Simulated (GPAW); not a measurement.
# ZrO2 (Fm-3m) in GPAW: further runs, part 2 of 3

GPAW 26.7.0. The steps go on from the part before.

### 3 G0W0 quasiparticle levels, LDA+U

File run.py:

```python
import json
import numpy as np
import spglib
from ase import Atoms
from ase.dft.bandgap import bandgap
from ase.io import read, write
from gpaw import GPAW, PW
from gpaw.response.g0w0 import G0W0

atoms = read('ZrO2.cif')
cell, positions, numbers = spglib.find_primitive(
    (atoms.cell[:], atoms.get_scaled_positions(), atoms.numbers), symprec=1e-4)
atoms = Atoms(numbers, cell=cell, scaled_positions=positions, pbc=True)

calc = GPAW(mode=PW(600),
            xc='LDA',
            kpts={'size': (4, 4, 4), 'gamma': True},
            occupations={'name': 'fermi-dirac', 'width': 0.001},
            setups={'Zr': ':d,1.0'},
            nbands=24,
            convergence={'density': 1e-06},
            maxiter=150,
            txt='gpaw.txt')
atoms.calc = calc
energy = atoms.get_potential_energy()
calc.write('gs.gpw')
write('result.traj', atoms)
print(f'Energy: {energy:.6f} eV')
print('Fermi level:', round(calc.get_fermi_level(), 4), 'eV')
print(f'Gap: {bandgap(calc)[0]:.4f} eV, direct: {bandgap(calc, direct=True)[0]:.4f} eV')

calc.diagonalize_full_hamiltonian(nbands=141)
calc.write('full.gpw', mode='all')

ibz = calc.get_ibz_k_points()
gap, vbm, cbm = bandgap(calc, output=None)
gap, direct, _ = bandgap(calc, direct=True, output=None)
gamma = int(np.abs(ibz).sum(1).argmin())
kpts = sorted({gamma, vbm[1], cbm[1], direct[1]})
gw = G0W0(calc='full.gpw',
          filename='gw',
          ecut=150,
          ecut_extrapolation=True,
          relbands=(-1, 1),
          kpts=kpts,
          integrate_gamma='WS',
          ppa=True)
gw.calculate()
results = {mode: {key: np.asarray(r[key]).tolist() for key in ['f', 'eps', 'vxc', 'exx', 'sigma', 'Z', 'qp', 'sigma_eskn']}
           for mode, r in gw.all_results.items()}
json.dump({'kpts': ibz[kpts].tolist(), 'results': results}, open('gw.json', 'w'))
for mode, r in results.items():
    f, qp = np.array(r['f']), np.array(r['qp'])
    print(mode, 'quasiparticle energies (eV):')
    print(qp.round(3))
    print(mode, 'gap:', round(qp[f < 0.5].min() - qp[f > 0.5].max(), 4), 'eV')
```

File ZrO2.cif:

```cif
data_ZrO2
_cell_length_a 5.09014541
_cell_length_b 5.09014541
_cell_length_c 5.09014541
_cell_angle_alpha 90.00000000
_cell_angle_beta 90.00000000
_cell_angle_gamma 90.00000000
_space_group_name_H-M_alt 'Fm-3m'
_space_group_name_Hall '-F 4 2 3'
_space_group_IT_number 225
loop_
_space_group_symop_operation_xyz
'x,y,z'
'-x,-y,-z'
'-y,x,z'
'y,-x,-z'
'-x,-y,z'
'x,y,-z'
'y,-x,z'
'-y,x,-z'
'x,-y,-z'
'-x,y,z'
'-y,-x,-z'
'y,x,z'
'-x,y,-z'
'x,-y,z'
'y,x,-z'
'-y,-x,z'
'z,x,y'
'-z,-x,-y'
'z,-y,x'
'-z,y,-x'
'z,-x,-y'
'-z,x,y'
'z,y,-x'
'-z,-y,x'
'-z,x,-y'
'z,-x,y'
'-z,-y,-x'
'z,y,x'
'-z,-x,y'
'z,x,-y'
'-z,y,x'
'z,-y,-x'
'y,z,x'
'-y,-z,-x'
'x,z,-y'
'-x,-z,y'
'-y,z,-x'
'y,-z,x'
'-x,z,y'
'x,-z,-y'
'-y,-z,x'
'y,z,-x'
'-x,-z,-y'
'x,z,y'
'y,-z,-x'
'-y,z,x'
'x,-z,y'
'-x,z,-y'
'x,y+1/2,z+1/2'
'-x,-y+1/2,-z+1/2'
'-y,x+1/2,z+1/2'
[... 62 lines left out ...]
'-z+1/2,-x,-y+1/2'
'z+1/2,-y,x+1/2'
'-z+1/2,y,-x+1/2'
'z+1/2,-x,-y+1/2'
'-z+1/2,x,y+1/2'
'z+1/2,y,-x+1/2'
'-z+1/2,-y,x+1/2'
'-z+1/2,x,-y+1/2'
'z+1/2,-x,y+1/2'
'-z+1/2,-y,-x+1/2'
'z+1/2,y,x+1/2'
'-z+1/2,-x,y+1/2'
'z+1/2,x,-y+1/2'
'-z+1/2,y,x+1/2'
'z+1/2,-y,-x+1/2'
'y+1/2,z,x+1/2'
'-y+1/2,-z,-x+1/2'
'x+1/2,z,-y+1/2'
'-x+1/2,-z,y+1/2'
'-y+1/2,z,-x+1/2'
'y+1/2,-z,x+1/2'
'-x+1/2,z,y+1/2'
'x+1/2,-z,-y+1/2'
'-y+1/2,-z,x+1/2'
'y+1/2,z,-x+1/2'
'-x+1/2,-z,-y+1/2'
'x+1/2,z,y+1/2'
'y+1/2,-z,-x+1/2'
'-y+1/2,z,x+1/2'
'x+1/2,-z,y+1/2'
'-x+1/2,z,-y+1/2'
'x+1/2,y+1/2,z'
'-x+1/2,-y+1/2,-z'
'-y+1/2,x+1/2,z'
'y+1/2,-x+1/2,-z'
'-x+1/2,-y+1/2,z'
'x+1/2,y+1/2,-z'
'y+1/2,-x+1/2,z'
'-y+1/2,x+1/2,-z'
'x+1/2,-y+1/2,-z'
'-x+1/2,y+1/2,z'
'-y+1/2,-x+1/2,-z'
'y+1/2,x+1/2,z'
'-x+1/2,y+1/2,-z'
'x+1/2,-y+1/2,z'
'y+1/2,x+1/2,-z'
'-y+1/2,-x+1/2,z'
'z+1/2,x+1/2,y'
'-z+1/2,-x+1/2,-y'
'z+1/2,-y+1/2,x'
'-z+1/2,y+1/2,-x'
'z+1/2,-x+1/2,-y'
'-z+1/2,x+1/2,y'
'z+1/2,y+1/2,-x'
'-z+1/2,-y+1/2,x'
'-z+1/2,x+1/2,-y'
'z+1/2,-x+1/2,y'
'-z+1/2,-y+1/2,-x'
'z+1/2,y+1/2,x'
'-z+1/2,-x+1/2,y'
'z+1/2,x+1/2,-y'
'-z+1/2,y+1/2,x'
'z+1/2,-y+1/2,-x'
'y+1/2,z+1/2,x'
'-y+1/2,-z+1/2,-x'
'x+1/2,z+1/2,-y'
'-x+1/2,-z+1/2,y'
'-y+1/2,z+1/2,-x'
'y+1/2,-z+1/2,x'
'-x+1/2,z+1/2,y'
'x+1/2,-z+1/2,-y'
'-y+1/2,-z+1/2,x'
'y+1/2,z+1/2,-x'
'-x+1/2,-z+1/2,-y'
'x+1/2,z+1/2,y'
'y+1/2,-z+1/2,-x'
'-y+1/2,z+1/2,x'
'x+1/2,-z+1/2,y'
'-x+1/2,z+1/2,-y'
loop_
_atom_site_label
_atom_site_type_symbol
_atom_site_symmetry_multiplicity
_atom_site_Wyckoff_symbol
_atom_site_fract_x
_atom_site_fract_y
_atom_site_fract_z
_atom_site_occupancy
Zr1 Zr 4 a 0.0000000000 0.0000000000 0.0000000000 1
O1 O 8 c 0.2500000000 0.2500000000 0.7500000000 1
```

Potentials or basis: the program's PAW data sets (release 1.2.1) made for this functional, pw.

Started as:

```bash
OMP_NUM_THREADS=1 python run.py
```

gpaw.txt:

```text
__  _  _
 | _ |_)|_||  |
 |__||  | ||/\| - 26.7.0

Input parameters:
  mode=PW(ecut=600.0),
  convergence={'density': 1e-06},
  kpts=MonkhorstPack(size=(4, 4, 4), gamma=True),
  maxiter=150,
  nbands=24,
  occupations=Occupations(name='fermi-dirac', width=0.001),
  setups={'Zr': ':d,1.0'},
  xc=XC(name='LDA')

Diagonalizing LCAO Hamiltonian
Converting LCAO to pw mode

                   O

           O

       Zr

Atoms  # Å, Bohr magnetons
|   | symbol |        x |        y |        z |    initial magnetic moments |
|---|--------|----------|----------|----------|-----------------------------|
| 0 |     Zr | 0.000000 | 0.000000 | 0.000000 | ( 0.0000,  0.0000,  0.0000) |
| 1 |      O | 3.817609 | 3.817609 | 3.817609 | ( 0.0000,  0.0000,  0.0000) |
| 2 |      O | 1.272536 | 1.272536 | 1.272536 | ( 0.0000,  0.0000,  0.0000) |

Unit cell  # Å
| periodic |        x |        y |        z |  lengths |    angles |
|----------|----------|----------|----------|----------|-----------|
|      yes | 0.000000 | 2.545073 | 2.545073 | 3.599276 | 60.000000 |
|      yes | 2.545073 | 0.000000 | 2.545073 | 3.599276 | 60.000000 |
|      yes | 2.545073 | 2.545073 | 0.000000 | 3.599276 | 60.000000 |

Number of symmetries: 48
Symmetry operations  # r_c * U_cc + t_c -> r_c
|    | kind |            matrix            |
|----|------|------------------------------|
|  0 |  σ   |  1, 0, 0,  1, 0,-1,  1,-1, 0 |
|  1 |  C2  |  1, 0, 0,  1,-1, 0,  1, 0,-1 |
|  2 |  E   |  1, 0, 0,  0, 1, 0,  0, 0, 1 |
|  3 |  σ   |  1, 0, 0,  0, 0, 1,  0, 1, 0 |
|  4 |  C4  |  1, 0,-1,  1, 0, 0,  1,-1, 0 |
|  5 |  S6  |  1, 0,-1,  1,-1, 0,  1, 0, 0 |
|  6 |  σ   |  1, 0,-1,  0, 1,-1,  0, 0,-1 |
|  7 |  C3  |  1, 0,-1,  0, 0,-1,  0, 1,-1 |
|  8 |  S6  |  1,-1, 0,  1, 0, 0,  1, 0,-1 |
|  9 |  C4  |  1,-1, 0,  1, 0,-1,  1, 0, 0 |
| 10 |  C3  |  1,-1, 0,  0,-1, 1,  0,-1, 0 |
| 11 |  σ   |  1,-1, 0,  0,-1, 0,  0,-1, 1 |
| 12 |  σ   |  0, 1, 0,  1, 0, 0,  0, 0, 1 |
| 13 |  C4  |  0, 1, 0,  0, 1,-1, -1, 1, 0 |
| 14 |  C3  |  0, 1, 0,  0, 0, 1,  1, 0, 0 |
| 15 |  S6  |  0, 1, 0, -1, 1, 0,  0, 1,-1 |
| 16 |  C2  |  0, 1,-1,  1, 0,-1,  0, 0,-1 |
| 17 |  σ   |  0, 1,-1,  0, 1, 0, -1, 1, 0 |
| 18 |  S4  |  0, 1,-1,  0, 0,-1,  1, 0,-1 |
| 19 |  C4  |  0, 1,-1, -1, 1, 0,  0, 1, 0 |
| 20 |  C3  |  0, 0, 1,  1, 0, 0,  0, 1, 0 |
| 21 |  σ   |  0, 0, 1,  0, 1, 0,  1, 0, 0 |
| 22 |  S6  |  0, 0, 1,  0,-1, 1, -1, 0, 1 |
| 23 |  C4  |  0, 0, 1, -1, 0, 1,  0,-1, 1 |
[... 92 lines left out ...]
    |    d |        |      23.475 |    1.244 |

    Using partial waves for Zr as LCAO basis

  O:
    name:    Oxygen
    Z:       8.0
    valence: 6
    core:    2
    charge:  0.0  # [|e|]
    compensation charges:
      type: gauss
      rc: 0.21  # [Å]
      lmax: 2
    cutoffs:
      filter: 1.17  # [Å]
      core: 0.83  # [Å]
    projectors
    | kind |    occ | energy [eV] | rcut [Å] |
    |------|--------|-------------|----------|
    |   2s |  2.000 |     -23.752 |    0.688 |
    |   2p |  4.000 |      -9.195 |    0.598 |
    |    s |        |       3.459 |    0.688 |
    |    p |        |      18.016 |    0.598 |
    |    d |        |       0.000 |    0.619 |

    Using partial waves for O as LCAO basis

Reference energy: -101842.378832  # eV

eigensolver:
  PPCG
  Converge bands: occupied
  niter=2

density mixing:
  MSR1-Mixer
  Pratt-step length: 0.05
  Maximum mixing coefficient: 0.75
  Old densities: 10
  SVD Regularization: 0.005
  Good broyden scale: 1.0
  Trust region scale: 1.0
  Backstep threshold: 4.0
  History deletion threshold: 6.0
  Fourier metric: weight=20.0, sigma=0.015

occupation numbers:
  Fermi-Dirac:
    width: 0.0010  # eV

poisson solver:
  ecut: 4800.0  # eV

xc functional:
  name: None

convergence criteria:
- Maximum integral of absolute [dens]ity change: 1e-06 electrons / valence electron
- Maximum [total energy] change in last 3 cyles: 0.0005 eV / valence electron
- Maximum integral of absolute [eigenst]ate change: 4e-08 eV^2 / valence electron
maximum number of iterations: 150

SCF iterations
|iter     | |      energy | eigst |  dens |
|---------|-|-------------|-------|-------|
|iter:   1| |  -34.239751 | -0.02 |       |
|iter:   2| |  -33.072921 | -1.76 | -0.80 |
|iter:   3| |  -30.063919 | -0.88 | -0.86 |
|iter:   4| |  -30.027000 | -2.61 | -1.46 |
|iter:   5| |  -30.018398 | -3.23 | -1.72 |
|iter:   6| |  -30.017705c| -4.44 | -2.73 |
|iter:   7| |  -30.017716c| -6.18 | -3.35 |
|iter:   8| |  -30.017718c| -7.23 | -3.76 |
|iter:   9| |  -30.017717c| -8.33c| -4.64 |
|iter:  10| |  -30.017717c| -9.47c| -5.63 |
|iter:  11| |  -30.017717c|-10.02c| -6.28c|

Converged in 11 steps
Energy contributions relative to reference atoms: (reference = -101842.378832)

Energy contributions:
  Kinetic:          17.185916
  Coulomb:         -21.690359
  Zero:              0.438297
  External:          0.000000
  Xc:              -25.951572
  Entropy:          -0.000000
  Spinorbit:         0.000000
  ----------------------------
  Free energy:     -30.017717
  Extrapolated:    -30.017717

dipole moment: (-18.664368, -18.664368, -18.664368)  # |e|*Ang

Fermi level: 8.573
Eigenvalues  # (at kpt = [0.000, 0.000, 0.000])
| band index |      eig [eV] | occ [0-2] |
|------------|---------------|-----------|
|          0 |       -40.260 |     2.000 |
|        ... |               |           |
|          4 |       -10.074 |     2.000 |
|          5 |        -7.382 |     2.000 |
|          6 |         2.643 |     2.000 |
|          7 |         2.643 |     2.000 |
|          8 |         2.643 |     2.000 |
|          9 |         7.340 |     2.000 |
[... 8 lines left out ...]
|         18 |        21.851 |     0.000 |
|         19 |        21.851 |     0.000 |
|        ... |               |           |
|         23 |        31.629 |     0.000 |

Gap: 3.559 eV
Transition (v -> c):
  (s=0, k=5, n=11, [0.50, 0.50, 0.00]) -> (s=0, k=0, n=12, [0.00, 0.00, 0.00])
Direct/indirect transitions are different
Direct gap: 3.840 eV
Transition at: (s=0, k=5, n=11, [0.50, 0.50, 0.00])
# Writing to gs.gpw (mode='')

Matrix size: 1124x1124
# Writing to full.gpw (mode='all')
```

Wall time 2.1 min (1 thread of Arm Neoverse V2, shared host); peak memory 0.41 GiB.

Results:

| Quantity | Value |
| --- | --- |
| Free energy | -30.0177 eV |
| Band gap on the k mesh, mean-field level | 3.56 eV, indirect (least direct gap 3.84 eV) |
| Quasiparticle gap | 5.40 eV |
| Least direct quasiparticle gap | 5.58 eV |

Caveat: the k mesh is coarse (spacing up to 0.53 Å⁻¹), so the values aren't converged; the quasiparticle gap is taken among the few k points that were corrected; the long-wavelength limit can be off by several per cent where d states take part; response on these states lacks terms of the Hamiltonian.

[end of part 2 of 3]
